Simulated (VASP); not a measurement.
The system is TiPd.

```xyz
2
Lattice="2.8147 0.0000 0.0000 0.0000 2.8147 0.0000 0.0000 0.0000 3.8658" Properties=species:S:1:pos:R:3 pbc="T T T"
Pd    1.4074    1.4074    1.9329
Ti    0.0000    0.0000    0.0000
```

The cell comes from a database or a generator and needn't be the stable form of this composition.

```yaml
Program: VASP 6.6.1
Task: relaxation of cell and atoms
Functional: PW91
Potentials_or_basis: VASP PAW PBE potentials, release 64 (Pd, Ti_sv)
Cutoff: 600 eV
k_mesh: 9 × 9 × 7
Occupations: fermi-dirac, width 0.05 eV
Spin: no spin polarisation
```

At the start: pressure 3.1 GPa; volume 15.31 Å³/atom.

Question: How do energy, volume and symmetry change on relaxing?

Answer: Over 5 steps the energy falls by 3.2 meV/atom and the volume is 15.62 Å³/atom (+2.0 %); space group P4/mmm (No. 123, to 0.05 Å).

The path:
| step | energy change (eV) | largest force (eV/Å) | pressure (GPa) | volume (Å³) |
| --- | --- | --- | --- | --- |
| 1 | 0.0000 | 0.0000 | 3.10 | 30.63 |
| 2 | 0.0019 | 0.0000 | -3.45 | 31.96 |
| 3 | -0.0059 | 0.0000 | -0.08 | 31.24 |
| 4 | -0.0063 | 0.0000 | -0.05 | 31.24 |
| 5 | -0.0065 | 0.0000 | -0.01 | 31.24 |

Final structure:
```
CELL_PARAMETERS angstrom
2.84346 0.00000 0.00000
0.00000 2.84346 0.00000
0.00000 0.00000 3.86382
ATOMIC_POSITIONS crystal
Pd 0.50000 0.50000 0.50000
Ti 0.00000 0.00000 0.00000
```

Caveat: the PAW data sets were made with another functional, which shifts forces and pressure a little.

The PW91 cell relaxation behind this (2 atoms in its input) took 41 s (wall time) on one MPI rank of Intel Xeon 6975P-C (Granite Rapids). Command: `mpirun -np 1 vasp_std > vasp.out`. The host was shared, so the time is rough.
